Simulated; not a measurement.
Write the native input for the program that does the following.

```yaml
Task: single point
Functional: PBE
Potentials_or_basis: all-electron LAPW, scalar-relativistic
Cutoff: 232 eV (chosen from the basis error)
Basis_error_allowed: 0.001 eV/atom
k_mesh: 8 × 8 × 8
Occupations: gaussian, width 0.028 eV
Spin: collinear spin, ferromagnetic start
Starting_moments: "[0.0, 4.0] μB"
```

MnSe:

```
Se Mn
1.0
     0.00000    2.73429    2.73429
     2.73429    0.00000    2.73429
     2.73429    2.73429    0.00000
Se Mn
1 1
Cartesian
  2.7343 2.7343 2.7343
  0.0000 0.0000 0.0000
```

The cell is a database's computed one.

These files were run (other wordings do the same):

input.yaml

```yaml
crystal:
  lattice:
    - [0.0, 2.7342916492, 2.7342916492]
    - [2.7342916492, 0.0, 2.7342916492]
    - [2.7342916492, 2.7342916492, 0.0]
  atoms:
    - { symbol: Se, position: [0.5, 0.5, 0.5] }
    - { symbol: Mn, position: [0.0, 0.0, 0.0], spin: 4.0 }
kpoints:
  mp_grid: { grid: [8, 8, 8] }
scf:
  occupations: { method: gaussian, width: 0.028 }
hamiltonian:
  xc: pbe
  pseudopotentials: { kind: all_electron, lapw: { basis_error: 0.001 } }
magnetization:
  spin_polarized: true
output:
  forces: true
  stress: true
  eigenvalues: true
```

Potentials or basis: all-electron LAPW, scalar-relativistic.

Run with:

```console
$ dft run input.yaml --threads 2 --pin off --max-ram 6144MiB --backend cpu --events-out ev --progress --plain --runs-dir out
```

Results of the run:

```yaml
Pressure: -2.6 GPa
Band_gap_on_the_k_mesh: none (metal or under the smearing width)
Net_moment: 4.70 μB per cell
Absolute_moment: 4.70 μB per cell
Site_moments: Se +0.12; Mn +4.42 μB
```

Caveat: a cell with one magnetic atom can't hold antiferromagnetic order, which such compounds often take; semilocal functionals often make such compounds metallic where correlation or magnetic order opens a gap, which also shifts bond lengths.

Wall time 10 s on 2 threads of Arm Neoverse V1, on a shared host, peak memory 0.39 GiB.
